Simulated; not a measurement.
The cell is Rb3YP2O8 (P-3m1) from a database structure; cell and atoms were relaxed with r2SCAN. The symmetry is P-3m1 (No. 164, trigonal); a = 5.701 Å, c = 8.087 Å in the conventional setting, 16.26 Å³ an atom. Rb is surrounded by 7 O at 2.72–2.95 Å; Rb is surrounded by 12 O at 3.30–3.36 Å; Y is surrounded by 6 O at 2.24 Å; P is surrounded by 4 O at 1.51–1.55 Å; O is surrounded by 1 P at 1.51 Å and 4 Rb at 2.72–3.36 Å; O is surrounded by 1 P at 1.55 Å and 1 Y at 2.24 Å and 3 Rb at 2.95–3.30 Å.

```cif
data_structure
_symmetry_space_group_name_H-M 'P-3m1'
_symmetry_Int_Tables_number 164
_cell_length_a 5.7007
_cell_length_b 5.7007
_cell_length_c 8.0869
_cell_angle_alpha 90.000
_cell_angle_beta 90.000
_cell_angle_gamma 120.000
_cell_volume 227.59
loop_
_atom_site_label
_atom_site_type_symbol
_atom_site_symmetry_multiplicity
_atom_site_Wyckoff_symbol
_atom_site_fract_x
_atom_site_fract_y
_atom_site_fract_z
_atom_site_occupancy
Rb1 Rb 2 d 0.33333 0.66667 0.75048 1
Rb2 Rb 1 a 0.00000 0.00000 0.00000 1
Y1 Y 1 b 0.00000 0.00000 0.50000 1
P1 P 2 d 0.33333 0.66667 0.27344 1
O1 O 2 d 0.33333 0.66667 0.08626 1
O2 O 6 i 0.18570 0.81430 0.34001 1
```

The questions ask for values computed with an electronic-structure code on this geometry. No magnetic order and no zero-point or thermal motion.

Given (6×6×4 mesh): The r2SCAN gap is indirect, 5.55 eV (A to Γ), below the direct gap of 5.71 eV at Γ.

Question: How does the gap change from r2SCAN to PBE+SOC (6×6×4)?

Answer: With PBE+SOC the valence top lies at A and the conduction bottom at Γ, 4.86 eV higher; the smallest vertical gap, at Γ, is 5.01 eV. Spin-orbit coupling itself accounts for -0.01 eV. The gap differs by -0.69 eV from r2SCAN's.

Question: Estimate the gap with HSE06 on 6×6×2.

Answer: HSE06 gives an indirect gap of 6.53 eV, from A to Γ; the least direct gap is 6.69 eV at Γ. The gap differs by +0.98 eV from r2SCAN's.

Question: Estimate the gap with PBE0 on 6×6×2.

Answer: With PBE0 the valence top lies at A and the conduction bottom at Γ, 7.28 eV higher; the smallest vertical gap, at Γ, is 7.44 eV. The gap differs by +1.73 eV from r2SCAN's.

Question: What are ε∞ and the Born charges with r2SCAN?

Answer: The electronic dielectric tensor ε∞ is 2.68 along x and y, 2.58 along z. Born charges, averaged over directions: Rb +1.24 to +1.28, Y +4.09, P +3.60, O -1.95 to -1.66 e. The program notes that the ground state's band table doesn't vouch for all the bands that the response reads.

Only the levels marked +SOC include spin-orbit coupling.

The meshes of the hybrids are coarse, so their gaps aren't converged to the digits shown.

Cost: 8 timed runs behind this (inputs of 14 atoms) took 4.8 to 79 s of wall time each (median 12 s), on one NVIDIA H100 GPU, with 2 threads of AMD EPYC 7R13 (Zen 3). Among them: r2SCAN single point, 4.8 s; PBE band structure, 5.8 s; r2SCAN relaxation, 10 s; PBE relaxation, 14 s; HSE06 single point, 77 s; PBE0 single point, 79 s. The times give a sense of scale, and aren't a controlled comparison. The hosts were shared with other jobs. The program was a development build.
